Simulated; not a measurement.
Runs of the program on HfSeS. The cell holds a slab with vacuum, 6 atoms: a = 3.702 Å, b = 3.702 Å, c = 24.256 Å, α = 90.00°, β = 90.00°, γ = 120.00°.

```tsv
task	level	cell	cutoff (eV)	basis error allowed	gap on the mesh (eV)	largest force (eV/Å)	work function (eV)
single point	PBE	the (0 0 1) slab of HfSeS, cut from the database cell, not relaxed	278	0.001 eV/atom	0.83	0.36	5.40
single point	PBE	as given	255	0.002 eV/atom	0.83	0.36	5.40
projected density of states	PBE	the (0 0 1) slab of HfSeS, cut from the database cell, not relaxed	255	0.002 eV/atom	0.83	0.36	5.40
single point	LDA	as given	256	0.002 eV/atom	0.70	0.33	5.65
single point	PBEsol	as given	256	0.002 eV/atom	(b)	0.08	5.45
relaxation of the atoms	PBE	atoms relaxed from: the (0 0 1) slab of HfSeS, cut from the database cell, not relaxed	-	0.002 eV/atom	(a)	-	-
```

Alike in all rows: potentials or basis all-electron LAPW, scalar-relativistic; no spin polarisation; k mesh 8 × 8 × 1; smearing fermi-dirac 0.05 eV.

Task: Estimate the missing entries.

Result: (a) 0.77; (b) 0.76.

Caveats: spin-orbit coupling is left out, which moves the levels of the heavy elements; the density of states is complete only up to the lowest level of the last band computed (some runs); without dispersion, layers of such crystals drift apart on relaxing, which shifts levels and gaps (some runs).

A k mesh can miss the band edges, and the runs leave out spin-orbit coupling on Hf, Se.

Timing: 6 timed runs behind this (inputs of 6 atoms) needed 36 s to 2.1 min of wall time each (median 45 s), on 8 threads of Intel Xeon at 2.5 GHz (Skylake/Cascade Lake) or Intel Xeon at 2.7 GHz. Of these: LDA single point, 36 s; PBEsol single point, 37 s; PBE single point (2 runs), 41 to 49 s each; PBE relaxation, 2.1 min. Each time covers all that its run computed. The hosts were shared, so the times are rough. The program was a development build.
